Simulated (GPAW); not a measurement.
Runs of GPAW 26.7.0 on CoO. Symmetry: Fm-3m, No. 225, cubic system. Conventional cell: a = 4.263 Å, b = 4.263 Å, c = 4.263 Å, α = 90.00°, β = 90.00°, γ = 90.00°. Co (site symmetry m-3m) has 6 O at 2.13 Å as nearest neighbours. O (site symmetry m-3m) is surrounded by 6 Co at 2.13 Å. 

```csv
task,level,potentials or basis,cell,smearing,eigensolver,optimizer,fmax,max steps,convergence,gap on the mesh (eV),pressure (GPa),moment (μB),relaxed volume (Å³/atom)
single point,PBE,"GPAW PAW data sets (gpaw-data 1.2.1), pw",as given,gaussian 0.029 eV,-,-,-,-,-,none,-1.1,2.98,-
relaxation of cell and atoms,BLYP+D4,"PAW data sets generated in the run's folder for this functional, pw",relaxed,fermi-dirac 0.05 eV,davidson,FIRE,0.02 eV/Å,40,density=1e-05 forces=0.0001,none,-0.3,2.80,9.63
relaxation of cell and atoms,BLYP+D3(BJ),"PAW data sets generated in the run's folder for this functional, pw",relaxed,fermi-dirac 0.05 eV,davidson,BFGS,0.02 eV/Å,100,density=1e-05 forces=0.0001,none,0.2,2.80,9.65
band structure,LDA,"the program's PAW data sets (release 1.2.1) made for this functional, pw",as given,fermi-dirac 0.05 eV,-,-,-,-,-,-,-18.6,(a),-
single point,PBE,"GPAW PAW data sets (gpaw-data 1.2.1), pw",as given,gaussian 0.03 eV,-,-,-,-,-,none,-1.1,2.98,-
```

Alike in all rows: spin collinear, ferromagnetic start; k mesh 11 × 11 × 11; cutoff (eV) 800.

Task: Estimate the missing entries.

Result: (a) 2.87.

Caveats: a cell with one magnetic atom can't hold antiferromagnetic order, which such compounds often take; semilocal functionals often make such compounds metallic where correlation or magnetic order opens a gap, which also shifts bond lengths; each step starts from the last one's moments, so a moment once lost doesn't come back (some runs); the real-space grid changes only in steps as the cell moves (some runs); pairwise dispersion overbinds metals, which lowers pressure and volume (some runs); so large a pressure means that the cell lies far from this level's equilibrium, or that cutoff or potentials fall short (some runs).

A gap of «none» marks a metal or a gap under the smearing width.

Wall time of the runs with 2 atoms in the input: PBE single point (2 runs), 27 to 28 s each; LDA band structure, 43 s; BLYP+D3(BJ) cell relaxation, 85 s; BLYP+D4 cell relaxation, 2.6 min. They ran on one thread of Intel Xeon Platinum 8559C (Emerald Rapids). Each time covers all that its run computed. The hosts were shared, so the times are rough.
